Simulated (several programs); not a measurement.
A 5-atom cell of CaZn2Sb2 started from a crystallographic database, relaxed with r2SCAN in the unnamed code, was computed with several methods. It is trigonal, P-3m1 (No. 164); a = 4.441 Å, c = 7.460 Å in the conventional setting, 25.48 Å³ an atom. Ca has 6 Sb at 3.21 Å; Zn has 4 Sb at 2.69–2.79 Å; Sb has 4 Zn at 2.69–2.79 Å and 3 Ca at 3.21 Å. No spin polarisation and no zero-point or thermal motion.

```
Ca Zn Sb
1.0
     4.44101    0.00000    0.00000
    -2.22050    3.84602    0.00000
     0.00000    0.00000    7.45970
Ca Zn Sb
1 2 2
Direct
  0.00000 0.00000 0.00000
  0.33333 0.66667 0.63209
  0.66667 0.33333 0.36791
  0.33333 0.66667 0.25856
  0.66667 0.33333 0.74144
```

Gaps and times are for a single point on this cell; volume and bulk modulus come from each method's own relaxation or energy curve at fixed shape, which is too stiff where a cell has free coordinates or axes. Times are rough, from shared hosts (AMD EPYC 7R13 Processor; Arm Neoverse V1; NVIDIA H100 80GB HBM3), and each method has its own mesh and cell size. A double dagger marks a value from a curve with shape and coordinates held. A star marks a curve whose lowest point is an end point. PM7 (MOPAC), GFN1-xTB (tblite), GFN2-xTB (tblite) treat a cluster of cells at its zone centre, which samples few k points: where these miss a band edge, the gap comes out too large for that reason alone. Gaps from k meshes are read at a limited set of points (mesh, symmetry points, PBE's band edges), so each method's own least gap may be somewhat smaller. xTB and the PM methods were fitted mostly to molecules, and can miss a solid's gap by electronvolts. Minimal bases can be far off for gaps. Times of the plane-wave rungs are withheld (a dash), since they come from other jobs, hosts and meshes; the meshes of hybrids and Hartree-Fock don't converge their gaps to the digits shown. d marks a direct gap, i an indirect one (no mark: not told apart), a dash a value that wasn't computed or didn't pass its checks.

| method | kind | gap (eV) | own volume (Å³/atom) | bulk modulus (GPa) | atoms computed | processor time |
| --- | --- | --- | --- | --- | --- | --- |
| PBEsol | semilocal | – | 24.76 | – | 5 | – |
| light PBE (260 eV, its own mesh) | light plane-wave | overlap 0.16 | – | – | 5 | 3.7 s |
| GFN1-xTB (tblite) | tight binding | 0.45 | 26.72‡ | 42‡ | cluster | – |
| LDA | semilocal | overlap 0.30 | 23.80 | – | 5 | – |
| PBE | semilocal | overlap 0.19 | 26.12 | 47‡ | 5 | – |
| GFN2-xTB (tblite) | tight binding | 4.73 | – | – | cluster | – |
| PBE/SZV (CP2K) | small basis | 0.60 i | 27.83*‡ | – | 5 | – |
| PBE+SOC | semilocal | overlap 0.33 | – | – | 5 | – |
| r2SCAN | semilocal | 0.14 d | 25.48 | 54‡ | 5 | – |
| PBE/DZVP (CP2K) | small basis | overlap 0.13 | 26.62‡ | 46‡ | 5 | – |
| HSE06 | hybrid | 0.48 d | – | – | 5 | – |
| PBE0 | hybrid | 1.05 d | – | – | 5 | – |
| PM7 (MOPAC) | semi-empirical | 2.44 | – | – | cluster | – |

Question: How far from the measured values lie the methods that can be set against them?

Answer:
- Volume, measured 25.37 Å³ an atom: PBEsol -2.4 %, LDA -6.2 %, PBE +2.9 %, r2SCAN +0.4 %.
The calculations are for a static lattice; samples hold vibrations, temperature and, in optical gaps, excitons. A measured value is shown where most reports agree with it, and only for the quantities listed. Sources: 25.37 Å³ an atom (from the lattice constants; a; 173 K; “Properties of single crystalline AZn2Sb2 (A=Ca,Eu,Yb)”; 2012; arxiv:1202.4004).

Only the rows marked +SOC include spin-orbit coupling.
